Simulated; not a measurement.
# YCo2Ge2 (I4/mmm): equation of state

The task here is to estimate one member of a computed series from the others.

Program: an electronic-structure code. Level of theory: DFT r²SCAN, scalar-relativistic, plane waves, PAW. These are calculated values, not measurements.

**Starting point**

It takes space group I4/mmm (No. 139, tetragonal). Conventional cell: a = 3.956 Å, b = 3.956 Å, c = 10.076 Å, α = 90.00°, β = 90.00°, γ = 90.00°. Around Y (site symmetry 4/mmm) lie 8 Ge at 3.08 Å and 8 Co at 3.20 Å. Co (site symmetry -4m2) has 4 Ge at 2.33 Å as nearest neighbours. Ge (site symmetry 4mm) has 4 Co at 2.33 Å and 1 Ge at 2.57 Å as nearest neighbours.

Coordinates:

```
Y Co Ge
1.0
     3.95581    0.00000    0.00000
     0.00000    3.95581    0.00000
     0.00000    0.00000   10.07565
Y Co Ge
2 4 4
Direct
  0.00000 0.00000 0.00000
  0.50000 0.50000 0.50000
  0.00000 0.50000 0.25000
  0.50000 0.00000 0.25000
  0.50000 0.00000 0.75000
  0.00000 0.50000 0.75000
  0.00000 0.00000 0.62738
  0.00000 0.00000 0.37262
  0.50000 0.50000 0.12738
  0.50000 0.50000 0.87262
```

An earlier run at r²SCAN left this cell at 15.767 Å³/atom and 0.00 GPa (10×10×4 mesh). The large moments point both ways and cancel.

Volume factors to run: 0.980, 1.020, 0.960, 1.040.

The first run:

input.yaml

```yaml
crystal:
  lattice:
    - [3.9292617153, 0.0, 0.0]
    - [0.0, 3.9292617153, 0.0]
    - [0.0, 0.0, 10.0080234349]
  atoms:
    - { symbol: "Y", position: [0.0, 0.0, 0.0] }
    - { symbol: Co, position: [0.0, 0.5, 0.25], spin: 1.09 }
    - { symbol: Co, position: [0.5, 0.0, 0.25], spin: -1.09 }
    - { symbol: Ge, position: [0.0, 0.0, 0.627378369] }
    - { symbol: Ge, position: [0.0, 0.0, 0.372621631] }
    - { symbol: "Y", position: [0.5, 0.5, 0.5] }
    - { symbol: Co, position: [0.5, 1.0, 0.75], spin: -1.09 }
    - { symbol: Co, position: [1.0, 0.5, 0.75], spin: 1.09 }
    - { symbol: Ge, position: [0.5, 0.5, 1.127378369] }
    - { symbol: Ge, position: [0.5, 0.5, 0.872621631] }
basis:
  ecutwfc: 500
  ecutrho_ratio: 4
kpoints:
  mp_grid: { grid: [10, 10, 4] }
hamiltonian:
  xc: r2scan
scf:
  occupations: { method: gaussian, width: 0.05 }
output:
  forces: true
  stress: true
  eigenvalues: true
  populations: true
magnetization:
  spin_polarized: true
relax:
  f_tol: 0.01
  max_steps: 40
  cell: { stress_tol: 0.1, fix: [volume] }
```

The run is started by

```sh
> dft run input.yaml --threads 4 --pin off --max-ram 10240MiB --backend cpu --events-out ev --progress --plain --runs-dir out
```

Steps of the session up to this table: Volume × 0.980; Volume × 1.020; At 0.960 of the relaxed volume; Scaling the volume by 1.040.

One table of the session follows, with a row left open; its other results are not shown here.

It belongs to the step «The fit». 

| volume (Å³/atom) | energy (meV/atom) | pressure (GPa) | moment of atom 2 (μB) |
| --- | --- | --- | --- |
| 15.136 | 9.47 | 4.95 | 0.72 |
| 15.451 | 2.30 | 2.36 | 0.87 |
| 15.767 | 0.00 | 0.00 | 0.99 |
| 16.082 | ? | ? | ? |
| 16.397 | 8.29 | -4.07 | 1.16 |

Estimate the missing values for volume (Å³/atom) = 16.082.

Worked estimate for «energy (meV/atom)». A straight line through the neighbours (15.767, 0.00) and (16.397, 8.29) gives 0.00 + (8.29 − 0.00) × (16.082 − 15.767) / (16.397 − 15.767) = 4.15; a parabola fitted to 3 rows on both sides gives 2.00.

As computed: energy (meV/atom): 2.14; pressure (GPa): -2.14; moment of atom 2 (μB): 1.08. In «energy (meV/atom)» the line misses by +2.01 and the parabola by -0.14.

To keep in mind: Warnings in the runs' records: stability check not made.
